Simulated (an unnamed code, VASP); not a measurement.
This is a calculation of SnS for the unnamed code.

Contents of input.yaml:

```yaml
crystal:
  lattice:
    - [0.0, 2.8805363263, 2.8805363263]
    - [2.8805363263, 0.0, 2.8805363263]
    - [2.8805363263, 2.8805363263, 0.0]
  atoms:
    - { symbol: Sn, position: [0.5, 0.5, 0.5] }
    - { symbol: S, position: [0.0, 0.0, 0.0] }
hamiltonian:
  xc: pbe
  pseudopotentials: { kind: paw }
kpoints:
  mp_grid: { grid: [8, 8, 8] }
scf:
  occupations: { method: fermi_dirac, width: 0.05 }
output:
  forces: true
  stress: true
  eigenvalues: true
```

Potentials or basis: unnamed-code PAW.

The run is started by

```sh
$ dft run input.yaml --threads 1 --pin off --max-ram 3584MiB --backend cpu --events-out ev --progress --plain --runs-dir out
```

**Question.** Set up the same calculation for VASP 6.6.1. Potentials there: VASP PAW PBE potentials, release 64 (Sn_d, S).

**Answer.** As run (the cutoff follows the program's own potentials):

INCAR

```
SYSTEM = SnS
ALGO = Normal ; EDIFF = 1E-7
ENCUT = 520 ; GGA = PE
ISIF = 2 ; ISMEAR = -1
LASPH = .True. ; LCHARG = .False.
LREAL = .False. ; LWAVE = .False.
NBANDS = 17 ; NELM = 60
PREC = Accurate ; SIGMA = 0.05
```

KPOINTS

```
k-points
0
Gamma
  8 8 8
  0 0 0
```

POSCAR

```
SnS
1.0
    0.0000000000      2.8805363263      2.8805363263
    2.8805363263      0.0000000000      2.8805363263
    2.8805363263      2.8805363263      0.0000000000
Sn S
1 1
Direct
    0.5000000000      0.5000000000      0.5000000000
    0.0000000000      0.0000000000      0.0000000000
```

Potentials or basis: VASP PAW PBE potentials, release 64 (Sn_d, S).

Launch:

```bash
$ cat potpaw_PBE.64/Sn_d/POTCAR potpaw_PBE.64/S/POTCAR > POTCAR
$ mpirun -np 1 vasp_std > vasp.out
```

Both were run:

|  | VASP | unnamed code | unnamed code less VASP |
| --- | --- | --- | --- |
| gap on the k mesh at the Fermi level (eV) | 0.66 | 0.66 | 0.000 |
| least direct gap on the mesh (eV) | 0.73 | 0.73 | +0.002 |
| pressure (GPa) | 2.5 | 2.5 | +0.05 |

Caveats: spin-orbit coupling is left out, which moves the levels of the heavy elements. A k mesh can miss the band edges.

How long it took:

- unnamed code: 1.6 s of wall time on 1 thread of an Intel Xeon at 2.3 GHz, started by `dft run input.yaml --threads 1 --pin off --max-ram 3584MiB --backend cpu --events-out ev --progress --plain --runs-dir out`.

Each time is that of a single run on a shared host, so it is rough. A run may also have computed things that aren't shown. The unnamed code was a development build.
